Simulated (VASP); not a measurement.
Crystal: LaAg.

```
La Ag
1.0
     3.76000    0.00000    0.00000
     0.00000    3.76000    0.00000
     0.00000    0.00000    3.76000
La Ag
1 1
Direct
  0.50000 0.50000 0.50000
  0.00000 0.00000 0.00000
```

```yaml
Program: VASP 6.6.1
Task: single point
Functional: PBE
Potentials_or_basis: VASP PAW PBE potentials, release 64 (La, Ag)
Cutoff: 520 eV
k_mesh: 7 × 7 × 7
Occupations: fermi-dirac, width 0.05 eV
Spin: no spin polarisation
```

On this cell: pressure 3.1 GPa; largest force zero by symmetry; band gap on the k mesh none (metal or under the smearing width).

The same run follows on a disturbed copy (atoms moved at random, drawn with an rms of 0.05 Å):

```
La Ag
1.0
     3.76000    0.00000    0.00000
     0.00000    3.76000    0.00000
     0.00000    0.00000    3.76000
La Ag
1 1
Direct
  0.49446 0.48758 0.49158
  0.00205 0.00561 0.00490
```

Question: What does the disturbed cell give?

Answer: The energy (extrapolated to zero smearing) moves by +4.9 meV/atom; pressure 3.2 GPa; largest force 0.225 eV/Å; band gap on the k mesh none (metal or under the smearing width).

Forces on the atoms (eV/Å):
```
La   0.072  0.171  0.127
Ag  -0.072 -0.171 -0.127
```

Stress tensor (GPa, compression positive):
```
3.20 0.05 0.04
0.05 3.16 0.09
0.04 0.09 3.18
```

Of two timed runs behind this (PBE single point; inputs of 2 atoms), the shorter took 32 s of wall time and the longer 2.9 min, on one MPI rank of Intel Xeon Platinum 8488C (Sapphire Rapids). Launch command: `mpirun -np 1 vasp_std > vasp.out`. The hosts were shared with other jobs.
